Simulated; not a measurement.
Calculated gradients around a point defect for SiC with Nb replacing Si

Defect: Nb replacing Si, cell charge +1, 32 atoms; a supercell of SiC (wurtzite type, P6_3mc) built from a COD entry, with the ions relaxed around the defect (PBE).

Space group P3m1 (No. 156); a = 6.1520, c = 10.0960 Å, γ = 120.00°.

| site | Wyckoff | site symmetry | x | y | z |
| --- | --- | --- | --- | --- | --- |
| Nb | 1a | 3m. | 0.0000 | 0.0000 | 0.0005 |
| Si2 | 1a | 3m. | 0.0000 | 0.0000 | 0.5024 |
| Si3 | 3d | .m. | 0.9979 | 0.4990 | 0.0042 |
| Si4 | 3d | .m. | 0.9987 | 0.4994 | 0.5021 |
| Si9 | 3d | .m. | 0.1688 | 0.8312 | 0.2560 |
| Si10 | 3d | .m. | 0.1688 | 0.8312 | 0.7474 |
| Si15 | 1c | 3m. | 0.6667 | 0.3333 | 0.2536 |
| Si16 | 1c | 3m. | 0.6667 | 0.3333 | 0.7515 |
| C17 | 1a | 3m. | 0.0000 | 0.0000 | 0.2009 |
| C18 | 1a | 3m. | 0.0000 | 0.0000 | 0.6924 |
| C19 | 3d | .m. | 0.0002 | 0.5001 | 0.1910 |
| C20 | 3d | .m. | 0.9981 | 0.4990 | 0.6890 |
| C25 | 3d | .m. | 0.1671 | 0.8329 | 0.4422 |
| C26 | 3d | .m. | 0.1775 | 0.8225 | 0.9345 |
| C31 | 1c | 3m. | 0.6667 | 0.3333 | 0.4399 |
| C32 | 1c | 3m. | 0.6667 | 0.3333 | 0.9402 |

One atom of each set is listed.

All values are calculated (DFT, PBE, plane waves and PAW, scalar-relativistic, 420 eV cutoff, Γ-centred 4×4×2 k-points, Fermi–Dirac smearing 0.01 eV, cell charge +1), not measured.

V_zz is the principal component of the electric field gradient with the largest magnitude, η = (V_xx − V_yy)/V_zz and C_Q = eQV_zz/h.

Moments used: Q(93Nb) = -320.0 mb. A dash for C_Q marks nuclei without such a moment.

The last gradient column comes from a run on the pure host: its own cell of 4 atoms at the same lattice, PBE, 12×12×7 k-points, ions relaxed with PBE. Small differences can come from the two k-meshes. Its pressure is 3 GPa.

Task: List the sites by distance from the defect with their parameters.

Result: The run is not spin-polarised.

```tsv
site	atoms alike	distance (Å)	V_zz (10²¹ V/m²)	η	C_Q (MHz)	V_zz (η) in the pure host
Nb	1	0.00	0.11	0.00	-0.884	Si 0.34 (0.00)
C26	3	2.01	-1.28	0.08	–	0.20 (0.00)
C17	1	2.02	-1.41	0.00	–	0.20 (0.00)
Si3	3	3.08	1.59	0.20	–	0.34 (0.00)
C18	1	3.11	0.32	0.00	–	0.20 (0.00)
Si10	3	3.12	2.13	0.33	–	0.34 (0.00)
Si9	3	3.15	1.22	0.51	–	0.34 (0.00)
C32	1	3.60	-0.049	0.00	–	0.20 (0.00)
C19	3	3.63	0.40	0.29	–	0.20 (0.00)
C31	1	5.68	0.26	0.00	–	0.20 (0.00)
Si4	3	5.90	0.42	0.42	–	0.34 (0.00)
```

The nearest sites are listed, then the nearest (where missing) and the farthest of each element: 11 of 16 sites, with |V_zz| up to 1.12 on the others.

Against the pure host, among the host's own atoms, the gradient tensor moves most on Si10 at 3.12 Å, by 1.80 along its most changed direction (V_zz from 0.34 to 2.13); on Si4, the farthest listed (5.90 Å), it moves by 0.13. On C26, Si3 and Si9 the largest value lies along another axis than in the host, so the two V_zz can't be compared directly. On C17 the defect's part outweighs the host's, and V_zz turns sign along the same axis.

The impurity has 4 C at 2.01–2.02 Å; also 1 C at 3.11 Å.

The defect repeats with the cell of 32 atoms, so it feels its images. Si3, C32, C19, C31 and Si4 lie about as near to a second image as to the first, so V_zz and η there (zeros too) aren't those beside a lone defect. The relaxation keeps the site symmetry 3m of the start, so the impurity can move only along its axis; a start off the site could end lower. A uniform background compensates the cell's charge. Without spin–orbit coupling (the program notes it for Nb) the gradients can shift by some per cent, and by up to a factor of two, as the program warns. The cell keeps the host's lattice, and with the defect in it the PBE pressure is 11 GPa (in a charged cell this depends on the convention for the mean potential).

Cost: of two timed runs behind this (inputs of 4 to 32 atoms), the shorter needed 25 s of wall time and the longer 2 min, on one thread of Arm Neoverse N1 or Arm Neoverse V1. Launch command: `dft run input.yaml --threads 1 --pin off --max-ram 3072MiB --backend cpu --events-out ev --progress --plain --runs-dir out`. The machines were shared, and the program was a development build.
